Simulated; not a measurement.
What DFT gives for BBr$_{3}$

```
CELL_PARAMETERS angstrom
6.39928 0.00000 0.00000
-3.19964 5.54194 0.00000
0.00000 0.00000 6.81346
ATOMIC_POSITIONS crystal
B 0.33330 0.66670 0.25000
B 0.66660 0.33330 0.75000
Br 0.04715 0.36314 0.25000
Br 0.68401 0.04715 0.75000
Br 0.63686 0.68401 0.25000
Br 0.95285 0.63686 0.75000
Br 0.31599 0.95285 0.25000
Br 0.36314 0.31599 0.75000
```

The numbers come from plane-wave PAW DFT: r2SCAN, no spin polarisation, 500 eV, 5×5×4 Γ-centred k points, fermi-dirac occupations (width 0.0216 eV). Nothing was relaxed.

**Electronic structure.** The gap is 4.08 eV, indirect (the least direct gap found is 4.44 eV).
**Charges.** Bader charges in e: B +1.75, Br -0.58. In the mean B gives up most and Br takes most.
**Band edges.** Within 0.7 eV of the edges, the states project mainly on Br p (100 %) below the gap and on B p (64 %) and Br p (29 %) above it.
**Forces.** The largest is on Br8 (and as large on other atoms): 0.22 eV/Å, components (-0.22, -0.01, 0.00). It makes 180° with the line to a nearest neighbour, B2 at 1.89 Å, pointing away from it.
**Stress.** The pressure is 1.1 GPa (compression positive), so with the atoms held at these fractions the cell would first expand.
**Formation energy.** -0.58 eV an atom against the elements' usual phases (free molecules for gases, crystals otherwise, with no correction for O₂ or N₂), so it is bound against them; other compounds may still compete. Relaxing would lower it.

Origin: a database entry at a rescaled volume.

The run behind this (8 atoms in its input) took 1.9 min on one thread (processor not recorded). The program was a development build.
